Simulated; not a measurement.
CsLuS2 (R-3m) from a database structure was relaxed with 5 functionals in a plane-wave code, cell and atoms free, the symmetry of the start kept (meshes: PBE 6×6×6, r2SCAN 6×6×6, PBEsol 6×6×6, LDA 6×6×6, HSE06 4×4×4). Spin-unpolarised throughout; all numbers are computed.

The PBEsol result:
```cif
data_structure
_symmetry_space_group_name_H-M 'R-3m:H'
_symmetry_Int_Tables_number 166
_cell_length_a 3.9519
_cell_length_b 3.9519
_cell_length_c 23.7171
_cell_angle_alpha 90.000
_cell_angle_beta 90.000
_cell_angle_gamma 120.000
_cell_volume 320.78
loop_
_atom_site_label
_atom_site_type_symbol
_atom_site_symmetry_multiplicity
_atom_site_Wyckoff_symbol
_atom_site_fract_x
_atom_site_fract_y
_atom_site_fract_z
_atom_site_occupancy
Cs1 Cs 3 a 0.00000 0.00000 0.00000 1
Lu1 Lu 3 b 0.33333 0.66667 0.16667 1
S1 S 6 c 0.66667 0.33333 0.10634 1
```

It is trigonal, R-3m (No. 166); a = 3.952 Å, c = 23.717 Å in the conventional setting, 26.73 Å³ an atom. Cs has 6 S at 3.40 Å; Lu has 6 S at 2.69 Å; S has 3 Lu at 2.69 Å and 3 Cs at 3.40 Å.

Task: How does the cell change with PBE?

Result: a = 4.029 Å, c = 24.096 Å; the volume differs by +5.6 % from PBEsol's. Around Cs lie 6 S at 3.47 Å; around Lu lie 6 S at 2.73 Å; around S lie 3 Lu at 2.73 Å and 3 Cs at 3.47 Å.

Task: How does the cell change with HSE06?

Result: a = 4.022 Å, c = 24.009 Å; the volume differs by +4.9 % from PBEsol's. Around Cs lie 6 S at 3.46 Å; around Lu lie 6 S at 2.73 Å; around S lie 3 Lu at 2.73 Å and 3 Cs at 3.46 Å.

Task: Held at the r2SCAN cell, what mean stress do LDA and PBE find, and does its sign point to their own minimum?

Result: Yes. LDA -3.66 GPa, and its relaxed volume is -7.4 % from r2SCAN's; PBE +0.77 GPa, and its relaxed volume is +1.5 % from r2SCAN's. Compression counts positive, so a positive stress asks for a larger cell.

Wall time of the runs with 4 atoms in the input: LDA single point, 17 s; PBE band structure, 19 s; PBE relaxation, 26 s; LDA relaxation, 31 s; PBEsol relaxation, 39 s; r2SCAN relaxation, 64 s; HSE06 relaxation, 6.6 min. They ran on 2 threads of Arm Neoverse N1. Launch command: `dft run input.yaml --threads 2 --pin off --max-ram 2211MiB --backend cpu --events-out ev --progress --plain --runs-dir out`. This isn't a like-for-like benchmark. The hosts were shared, so the times are rough. The program was a development build.
